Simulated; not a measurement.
# LaRu3Si2

Method: PBE with spin–orbit coupling; two-component spinors; PAW, 420 eV, Γ-centred 6×6×4 mesh, 0.05 eV Gaussian smearing; PAW files: the program's generated set soft_2.

```
CELL_PARAMETERS angstrom
5.65283 0.00000 0.00000
-2.82642 4.89550 0.00000
0.00000 0.00000 7.27250
ATOMIC_POSITIONS crystal
La 0.00000 0.00000 0.00000
La 0.00000 0.00000 0.50000
Si 0.33333 0.66667 0.00000
Si 0.66667 0.33333 0.50000
Si 0.66667 0.33333 0.00000
Si 0.33333 0.66667 0.50000
Ru 0.47962 0.00000 0.25000
Ru 0.47962 0.47962 0.75000
Ru 0.00000 0.47962 0.25000
Ru 0.52038 0.00000 0.75000
Ru 0.52038 0.52038 0.25000
Ru 0.00000 0.52038 0.75000
```

The chain of runs began from a cell as deposited in COD, expanded in volume. The relaxation changed the space group from P63/m to P6_3/mcm (read at 0.02 Å), so the results may not describe the measured structure.

The pressure at this geometry is 0.1 GPa.

Q: Which orbitals carry the states at the Fermi level, and how many states are there?

A: Within 0.1 eV of it: Ru 4d 73 %, Si 3p 12 % (shares among the projected shells). The density of states at the Fermi level is about 10 states/eV per cell, averaged over 0.3 eV.

Density of states (tetrahedra, averaged over 0.5 eV; states/eV per cell of 12 atoms; energy in eV from the Fermi level; projections on Löwdin-orthogonalised atomic orbitals, summed over sites):

```csv
E,total,Ru 4d,Si 3p,La 5d,Ru 5s,Si 3s
-6.60,0.1,0.0,0.0,0.0,0.0,0.0
-6.10,0.6,0.2,0.2,0.0,0.1,0.0
-5.60,1.6,0.7,0.6,0.1,0.2,0.1
-5.10,4.6,2.0,1.7,0.2,0.4,0.1
-4.60,8.3,4.3,2.8,0.2,0.5,0.1
-4.10,7.8,4.1,2.5,0.3,0.3,0.1
-3.60,8.7,5.4,2.3,0.3,0.2,0.2
-3.10,14.9,10.3,3.0,0.7,0.2,0.2
-2.60,13.8,9.8,2.2,0.9,0.2,0.1
-2.10,10.8,7.8,0.9,1.0,0.4,0.0
-1.60,11.8,9.1,0.6,1.1,0.4,0.0
-1.10,15.2,11.9,0.9,1.2,0.4,0.1
-0.60,16.4,13.3,0.9,1.1,0.3,0.1
-0.10,11.2,8.6,1.0,0.7,0.2,0.1
0.40,6.9,4.3,1.0,0.7,0.2,0.1
0.90,4.4,2.3,0.9,0.5,0.1,0.2
1.40,3.9,1.1,0.6,1.3,0.3,0.1
1.90,10.3,4.2,1.6,2.8,0.4,0.1
2.40,13.8,4.9,1.7,2.6,0.2,0.2
```

Wall times with 12 atoms in the input: PBE single point, 56 s; PBE single point with spin-orbit coupling, 2.2 min. They ran on 4 threads of AMD EPYC 7R43 (Zen 3). Launch command: `dft run input.yaml --threads 4 --pin off --max-ram 8192MiB --backend cpu --events-out ev --progress --plain --runs-dir out`. Each time covers all that its run computed. The hosts were shared, so the times are rough. The program was a development build.
